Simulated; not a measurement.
TiNi:

```
Ni Ti
1.0
     2.79989    0.00000    0.00000
    -0.00131    4.17109    0.00000
    -0.45186   -0.00906    4.64906
Ni Ti
2 2
Direct
  0.02096 0.24946 0.17805
  0.97904 0.75054 0.82195
  0.56461 0.74955 0.28832
  0.43539 0.25045 0.71168
```

The cell is a database's computed one.

A run of the program on this cell left the log below. Logs are shortened: lines on timing, memory, paths and dates and some standing lists are left out, and cuts for length are marked.

```text
Warning: RAYON_NUM_THREADS=2 ignored (pool sized by the plan → 2); use --threads N
Engine: dft, aarch64-unknown-linux-gnu
Pseudopotentials: kind: paw
Pseudopotential: Ni, paw, valence charge 18, recommended cutoff 420 eV (normal), Ni.paw
Pseudopotential: Ti, paw, valence charge 12, recommended cutoff 420 eV (normal), Ti.paw
Functional definition: PBEsol
  exchange = pbesol_x
  correlation = pbesol_c
Crystal: 4 atoms, lattice volume = 54.294 Å³
Basis set: ecut = 420 eV, 1061 PW (Γ), exchange–correlation on 40×60×64 points (8 copies of the dense FFT grid, shifted against one another)
Bands: 39, of which v1, the nominal top of the filled ones, is band 30 counted from 1 (29 counted from 0)
Symmetry: 2 space group operations
Space group: P-1 (ITA 2), of the structure as read, at distance tolerance 3.8e-5 Å
Magnetic group: BNS 2.4 (UNI 4), of the structure as read, at distance tolerance 3.8e-5 Å
k-points: 212 of 420
Non-local potential: Ni, projectors of the file, l = 0: 3, l = 1: 2, l = 2: 3, l = 3: 1
Non-local potential: Ti, projectors of the file, l = 0: 3, l = 1: 2, l = 2: 3, l = 3: 1
PAW form: soft (Blöchl's): semilocal exchange-correlation on the pseudo side does not see the compensation charge
PAW frozen core: Ni, regenerated for the run's functional, and the local potential with it (the file was generated under x = pbe(κ = 0.804, μ = 0.2195149727645171), c = pbe(β = 0.06672455060314922))
PAW frozen core: Ti, regenerated for the run's functional, and the local potential with it (the file was generated under x = pbe(κ = 0.804, μ = 0.2195149727645171), c = pbe(β = 0.06672455060314922))
PAW one-centre angular grid: Ni, 590 points (default); XC on 64 Gauss nodes
PAW one-centre angular grid: Ti, 590 points (default); XC on 64 Gauss nodes
[... 367 lines left out ...]
  E_closure    = -0.000000  (closes the sum)
  Σ components = -16559.417507   (vs F -16559.417507, Δ=0.00e0)
--- Forces (eV/Å), atoms counted from 1 ---
  atom   1  Ni    -0.00009511    -0.00032274     0.00099927
  atom   2  Ni     0.00009511     0.00032274    -0.00099927
  atom   3  Ti    -0.00144029    -0.00155533     0.00187978
  atom   4  Ti     0.00144029     0.00155533    -0.00187978
  max |Σ_I F_I| component: 0.00e0 eV/Å
--- Stress (GPa, compression-positive) ---
       -0.001603       0.001237      -0.019257
        0.001237      -0.003616       0.011645
       -0.019257       0.011645      -0.003283
  P = ⅓ Tr σ = -0.0028 GPa (-0.028 kbar)
--- Band table (eV; the first three rows and the last of 424) ---
  k-point 0 ↑: bands = ["-87.0281", "-87.0192", "-47.6366", "-47.5808", "-47.5779", "-47.5464", "-47.4981", "-47.4895", "-40.4081", "-40.3673", "-16.8466", "-16.8106", "-16.6997", "-16.6279", "-16.5900", "-16.5560", "8.5080", "12.0865", "12.4445", "12.4979", "12.6976", "13.6814", "14.0032", "14.2182", "14.2274", "14.4464", "14.6023", "14.6316", "15.7000", "16.4495", "16.8041", "16.8628", "17.9086", "18.1278", "18.3759", "18.7403", "18.7744", "19.1682", "19.2784"]
  k-point 1 ↑: bands = ["-87.0281", "-87.0192", "-47.6366", "-47.5809", "-47.5779", "-47.5467", "-47.4981", "-47.4895", "-40.4058", "-40.3689", "-16.8403", "-16.8013", "-16.7064", "-16.6415", "-16.5915", "-16.5542", "8.7262", "12.1101", "12.2829", "12.5955", "12.6412", "13.6509", "13.8464", "14.1508", "14.2585", "14.4438", "14.5296", "14.6026", "15.6497", "16.4225", "16.7529", "16.9104", "17.3638", "18.2271", "18.5251", "18.7595", "18.7604", "19.2432", "19.6731"]
  k-point 2 ↑: bands = ["-87.0281", "-87.0192", "-47.6365", "-47.5810", "-47.5777", "-47.5474", "-47.4981", "-47.4894", "-40.4005", "-40.3729", "-16.8251", "-16.7754", "-16.7220", "-16.6758", "-16.5942", "-16.5509", "9.3325", "11.4706", "12.3570", "12.6350", "12.8459", "13.5650", "13.5977", "14.0029", "14.2478", "14.3144", "14.4794", "14.5526", "15.5825", "16.4185", "16.5108", "17.0071", "17.0811", "18.1643", "18.4031", "18.8074", "18.8539", "19.2114", "21.0365"]
  k-point 211 ↓: bands = ["-87.0232", "-87.0212", "-47.6225", "-47.6133", "-47.5513", "-47.5475", "-47.5171", "-47.5148", "-40.3409", "-40.3380", "-16.9846", "-16.9812", "-16.7438", "-16.7321", "-16.6747", "-16.6584", "12.0172", "12.2489", "12.7734", "12.8276", "13.3749", "13.4613", "13.7758", "13.8209", "14.1819", "14.3950", "15.3373", "15.5175", "15.5638", "15.7282", "16.4375", "16.8440", "17.0393", "17.2407", "18.7249", "19.0206", "19.3002", "19.6322", "21.1112"]
--- Relaxed structure (16 steps of the walk, 14 accepted, 2 SCFs on fresh bases) ---
  F+E_penalty+E_count = -16559.41750688 eV   max|allowed force component| = 1.880e-3 eV/Å   (the final SCF, on the basis selected at the relaxed cell)
  cell:  # Å, volume = 53.1219 Å³
    - [2.868795070445872, 0.0005608465940125711, -0.23436467641941716]
    - [-0.0005057031490417019, 3.9792383651655863, 0.0035761258787265497]
    - [-0.8521318866172216, -0.0048747614884112325, 4.723051613899478]
  atoms:
    - { symbol: Ni, position: [0.07469697127358663, 0.25002458638222164, 0.16955979930468254] }
    - { symbol: Ni, position: [0.9253030287264132, 0.7499754136177782, 0.8304402006953175] }
    - { symbol: Ti, position: [0.63079769889135, 0.7500495550716686, 0.2862377019754762] }
    - { symbol: Ti, position: [0.36920230110865015, 0.2499504449283314, 0.7137622980245237] }
```

Write the input and the command behind it.

Relaxation of cell and atoms with PBEsol, collinear spin, ferromagnetic start. The files as run (others can give the same):

input.yaml
```yaml
crystal:
  lattice:
    - [2.799886, 0.0, 0.0]
    - [-0.001309, 4.1710899291, 0.0]
    - [-0.451859, -0.0090649934, 4.6490631623]
  atoms:
    - { symbol: Ni, position: [0.020959, 0.24946, 0.178047], spin: 1.0 }
    - { symbol: Ni, position: [0.979041, 0.75054, 0.821953], spin: 1.0 }
    - { symbol: Ti, position: [0.564608, 0.749553, 0.288322], spin: 1.0 }
    - { symbol: Ti, position: [0.435392, 0.250447, 0.711678], spin: 1.0 }
hamiltonian:
  xc: pbesol
  pseudopotentials: { kind: paw }
magnetization:
  spin_polarized: true
kpoints:
  mp_grid: { grid: [10, 7, 6] }
scf:
  occupations: { method: fermi_dirac, width: 0.05 }
output:
  forces: true
  stress: true
  eigenvalues: true
  write_density: true
  write_potential: true
  elf: true
  volumetric_format: npy
relax:
  f_tol: 0.01
  max_steps: 40
  cell: { stress_tol: 0.05 }
```

Potentials or basis: built-in PAW.
The run is started by
```bash
$ dft run input.yaml --threads 2 --pin off --max-ram 5632MiB --backend cpu --events-out ev --progress --plain --runs-dir out
```

Caveat: the plane-wave basis is chosen anew once the cell has moved, so the energies of steps on either side of that aren't comparable; the PAW data sets come from PBE, with cores solved anew for the run's functional, which leaves a small shift of forces and pressure; the starting moments weren't kept.

Time and hardware: the PBEsol cell relaxation behind this (4 atoms in its input) took 9.7 min (wall time) on 2 threads of Arm Neoverse V2, with a peak memory of 0.87 GiB. The host was shared, so the time is rough. The program was a development build.
